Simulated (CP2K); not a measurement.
Runs of CP2K 2026.2 on NaCl. It takes space group Fm-3m (No. 225, cubic). Conventional cell: a = 5.588 Å, b = 5.588 Å, c = 5.588 Å, α = 90.00°, β = 90.00°, γ = 90.00°. Cl (site symmetry m-3m) is surrounded by 6 Na at 2.79 Å. Na (site symmetry m-3m) has 6 Cl at 2.79 Å as nearest neighbours. The cell is a database's computed one.

```csv
task,level,potentials or basis,smearing,EPS_DEFAULT,NGRIDS,hirshfeld SHAPE_FUNCTION,VORONOI_RADII,CUTOFF of the grids,gap on the mesh (eV),pressure (GPa)
atomic charges,PBE,"POTENTIAL_UZH Cl GTH-SCAN-q7, Na GTH-SCAN-q9; DZVP-MOLOPT-SR-GTH basis",fermi-dirac 0.05 eV,1.0E-9,5,GAUSSIAN,VDW,1300 Ry,5.24,1.7
single point,PBEsol,"POTENTIAL_UZH Cl GTH-PBE-q7, Na GTH-PBE-q9; TZVP-MOLOPT-PBE-GTH basis",fermi-dirac 0.05 eV,1.0E-10,4,-,-,1400 Ry,4.99,0.8
single point,revPBE,"POTENTIAL_UZH Cl GTH-PBE-q7, Na GTH-PBE-q9; TZVP-MOLOPT-PBE-GTH basis",fermi-dirac 0.05 eV,1.0E-10,4,-,-,1400 Ry,5.45,3.6
band structure,LDA,"GTH_POTENTIALS Cl GTH-PADE-q7, Na GTH-PADE-q9; TZVP-MOLOPT-PBE-GTH basis",fermi-dirac 0.1 eV,1.0E-9,4,-,-,1350 Ry,(a),-1.4
single point,PBE,"POTENTIAL_UZH Cl GTH-PBE-q7, Na GTH-PBE-q9; TZVP-MOLOPT-PBE-GTH basis",fermi-dirac 0.05 eV,1.0E-10,4,-,-,1400 Ry,5.18,2.0
single point,vdW-DF2,"POTENTIAL_UZH Cl GTH-PBE-q7, Na GTH-PBE-q9; TZVP-MOLOPT-PBE-GTH basis",fermi-dirac 0.05 eV,1.0E-10,4,-,-,1400 Ry,5.09,1.6
atomic charges,PBE,"GTH_POTENTIALS Cl GTH-PBE-q7, Na GTH-PBE-q9; DZVP-MOLOPT-SR-GTH basis",fermi-dirac 0.05 eV,1.0E-9,5,GAUSSIAN,VDW,1300 Ry,5.16,1.7
band structure,TB-mBJ,"POTENTIAL_UZH Cl GTH-PBE-q7, Na GTH-PBE-q9; TZVP-MOLOPT-PBE-GTH basis",fermi-dirac 0.0259 eV,1.0E-10,4,-,-,1400 Ry,5.90,-
single point,LDA,"POTENTIAL_UZH Cl GTH-PBE-q7, Na GTH-PBE-q9; TZVP-MOLOPT-PBE-GTH basis",fermi-dirac 0.05 eV,1.0E-10,4,-,-,1400 Ry,4.72,(b)
atomic charges,PBE,"POTENTIAL_UZH Cl GTH-PBE0-q7, Na GTH-PBE0-q9; DZVP-MOLOPT-SR-GTH basis",fermi-dirac 0.05 eV,1.0E-9,5,GAUSSIAN,VDW,1300 Ry,5.15,1.5
atomic charges,PBE,"GTH_POTENTIALS Cl GTH-BLYP-q7, Na GTH-BLYP-q9; DZVP-MOLOPT-SR-GTH basis",fermi-dirac 0.05 eV,1.0E-9,5,GAUSSIAN,VDW,1300 Ry,5.17,1.8
band structure,PBEsol,"POTENTIAL_UZH Cl GTH-PBE-q7, Na GTH-PBE-q9; TZVP-MOLOPT-PBE-GTH basis",fermi-dirac 0.0259 eV,1.0E-9,4,-,-,1350 Ry,4.99,0.8
```

Alike in all rows: no spin polarisation; cell as given; k mesh 8 × 8 × 8.

Task: Estimate the missing entries.

Result: (a) 4.76; (b) -1.1.

Caveats: the basis of atomic orbitals isn't converged, which shifts pressures, moduli and gaps; the potentials were made for another functional, which shifts forces and pressure (some runs); the run breaks the cell's symmetry a little (some runs); this is a model potential without an energy functional, so only levels have meaning (some runs).

A k mesh can miss the band edges.

Not every run made on this cell is shown here.

Cost: 12 timed runs behind this (inputs of 2 atoms) needed 14 to 58 s of wall time each (median 25 s), on 1 to 2 threads of various AMD EPYC, Arm Neoverse and Intel Xeon processors. Of these: PBEsol band structure, 19 s on 2 threads; LDA band structure, 23 s on one thread; revPBE single point, 35 s on one thread; PBEsol single point, 35 s on one thread; vdW-DF2 single point, 39 s on one thread; TB-mBJ band structure, 58 s on 2 threads. Launch command of the longest: `OMP_NUM_THREADS=2 cp2k.psmp -i nacl_bands.inp -o nacl_bands.out`. This isn't a like-for-like benchmark. The hosts were shared with other jobs, which can slow a run.
